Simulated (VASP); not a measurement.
Wanted: the native input for a VASP 6.6.1 run.

```yaml
Task: Berry-phase polarisation
Functional: PW91
Dispersion: D3(BJ)
Potentials_or_basis: VASP PAW PBE potentials, release 64 (Se, Ga_d)
Cutoff: 520 eV
k_mesh: 8 × 8 × 8
Occupations: fermi-dirac, width 0.1 eV
Spin: no spin polarisation
Monkhorst-Pack_mesh: yes
Further_INCAR_settings: ADDGRID = True; ALGO = Fast; EDIFF = 1e-07
```

The structure of GaSe lies in POSCAR:

```
GaSe
8.9733
    0.210300587877      0.121417101022      0.970066600827
   -0.210300587877      0.121417101022      0.970066600827
    0.000000000000     -0.242834202044      0.970066600827
Se Ga
2 2
Direct
    0.5759746700      0.5759746700      0.5759746700
    0.7576723700      0.7576723700      0.7576723700
    0.9535395200      0.9535395200      0.9535395200
    0.0468134400      0.0468134400      0.0468134400
```

Measurements of this composition are mostly on another form, of space group No. 187.

The input as run:

INCAR

```
SYSTEM = GaSe
  PREC = Accurate
  ENCUT = 520
  EDIFF = 1E-7
  ISMEAR = -1
  SIGMA = 0.1
  LREAL = .FALSE.
  LASPH = .TRUE.
  NELM = 60
  ALGO = Fast
  ISIF = 2
  LWAVE = .FALSE.
  LCHARG = .FALSE.
  GGA = 91
  IVDW = 12
  VDW_S6 = 1.0
  VDW_S8 = 1.9598
  VDW_A1 = 0.6319
  VDW_A2 = 4.5718
  LCALCPOL = .TRUE.
  ADDGRID = .TRUE.
```

KPOINTS

```
Automatic mesh
0
Monkhorst
  8 8 8
  0 0 0
```

Potentials or basis: VASP PAW PBE potentials, release 64 (Se, Ga_d).

The run is started by

```console
$ cat potpaw_PBE.64/Se/POTCAR potpaw_PBE.64/Ga_d/POTCAR > POTCAR
$ mpirun -np 1 vasp_std > vasp.out
```

It gave:

| Property | Result |
| --- | --- |
| Dispersion energy per atom | -0.179 eV |

Wall time 12 min on 1 thread of Intel(R) Xeon(R) Platinum 8559C (Emerald Rapids), on a shared host, peak memory 1.6 GiB.
